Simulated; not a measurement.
LaF₃: do the settings matter for the field gradients?

This input was run with an electronic-structure code:

```yaml
crystal:
  lattice:
    - [7.19, 0.0, 0.0]
    - [-3.595, 6.2267226532, 0.0]
    - [0.0, 0.0, 7.367]
  atoms:
    - { symbol: La, position: [0.6576305734, 0.0, 0.25] }
    - { symbol: La, position: [0.0, 0.6576305734, 0.25] }
    - { symbol: La, position: [0.3423694266, 0.3423694266, 0.25] }
    - { symbol: La, position: [0.3423694266, 0.0, 0.75] }
    - { symbol: La, position: [0.0, 0.3423694266, 0.75] }
    - { symbol: La, position: [0.6576305734, 0.6576305734, 0.75] }
    - { symbol: F, position: [0.3693039992, 0.0590539329, 0.0803529181] }
    - { symbol: F, position: [0.9409460671, 0.3102500663, 0.0803529181] }
    - { symbol: F, position: [0.6897499337, 0.6306960008, 0.0803529181] }
    - { symbol: F, position: [0.0590539329, 0.3693039992, 0.4196470819] }
    - { symbol: F, position: [0.3102500663, 0.9409460671, 0.4196470819] }
    - { symbol: F, position: [0.6306960008, 0.6897499337, 0.4196470819] }
    - { symbol: F, position: [0.6306960008, 0.9409460671, 0.9196470819] }
    - { symbol: F, position: [0.0590539329, 0.6897499337, 0.9196470819] }
    - { symbol: F, position: [0.3102500663, 0.3693039992, 0.9196470819] }
    - { symbol: F, position: [0.9409460671, 0.6306960008, 0.5803529181] }
    - { symbol: F, position: [0.6897499337, 0.0590539329, 0.5803529181] }
    - { symbol: F, position: [0.3693039992, 0.3102500663, 0.5803529181] }
    - { symbol: F, position: [0.3333333333, 0.6666666667, 0.1827996243] }
    - { symbol: F, position: [0.6666666667, 0.3333333333, 0.3172003757] }
    - { symbol: F, position: [0.6666666667, 0.3333333333, 0.8172003757] }
    - { symbol: F, position: [0.3333333333, 0.6666666667, 0.6827996243] }
    - { symbol: F, position: [0.0, 0.0, 0.25] }
    - { symbol: F, position: [0.0, 0.0, 0.75] }
kpoints:
  mp_grid: { grid: [3, 3, 3] }
scf:
  occupations: { method: fermi_dirac, width: 0.02 }
hamiltonian:
  xc: pbe
  pseudopotentials: { kind: paw }
  hubbard: { sites: [{ species: La, l: f, u_eff: 4.0 }], double_counting: amf }
output:
  forces: true
  stress: true
  populations: true
  efg: { quadrupole_moments_barn: { La: 0.206 }, contact_densities: true }
```

It converged. Of its output the block on the nuclei alone is shown, without the SCF iterations, energies, forces and stress (one atom of each set):

```
--- PAW observables at the nuclei: V_zz in 10²¹ V/m², potentials from the cell's mean, atoms counted from 1 ---
  atom   1  La V_zz =    -3.864170   η = 0.8526   by run symmetry: allowed   C_q = -19.2477 MHz
            electrostatic potential = -9874.175492 V   contact ρ = 2247071.420370 e/Å³
  atom   7  F  V_zz =    -2.206169   η = 0.4536   by run symmetry: allowed
            electrostatic potential = -742.015508 V   contact ρ = 3127.249014 e/Å³
  atom  19  F  V_zz =    -3.627585   η = 0.0000   by run symmetry: allowed
            electrostatic potential = -741.687311 V   contact ρ = 3127.321166 e/Å³
  atom  23  F  V_zz =    -2.631001   η = 0.0000   by run symmetry: allowed
            electrostatic potential = -741.741885 V   contact ρ = 3127.261855 e/Å³
```

Problem. Can these gradients be trusted, and how do they compare with a run on standard settings?

Solution. They agree with the standard run. Against the standard input the change is `hamiltonian.hubbard`: not typed → {sites: [{species: La, l: f, u_eff: 4.0}], double_counting: amf}. A site carries the number of its first atom; V_zz in 10²¹ V/m².

```
site  V_zz standard  η standard  V_zz here  η here
  La          -3.86        0.85      -3.86    0.85
  F7          -2.20        0.45      -2.21    0.45
 F19          -3.62        0.00      -3.63    0.00
 F23          -2.63        0.00      -2.63    0.00
```

No V_zz moves by more than 0.01.

On the reference run: Without spin–orbit coupling (the program notes it for La) the gradients can shift by some per cent, and by up to a factor of two, as the program warns.

Timing: of two timed runs behind this (inputs of 24 atoms), the shorter needed 41 s of wall time and the longer 81 s, on one thread of Intel Xeon Platinum 8259CL (Skylake/Cascade Lake). Launch command: `dft run input.yaml --threads 1 --pin off --max-ram 3072MiB --backend cpu --events-out ev --progress --plain --runs-dir out`. The hosts were shared, and the program was a development build.
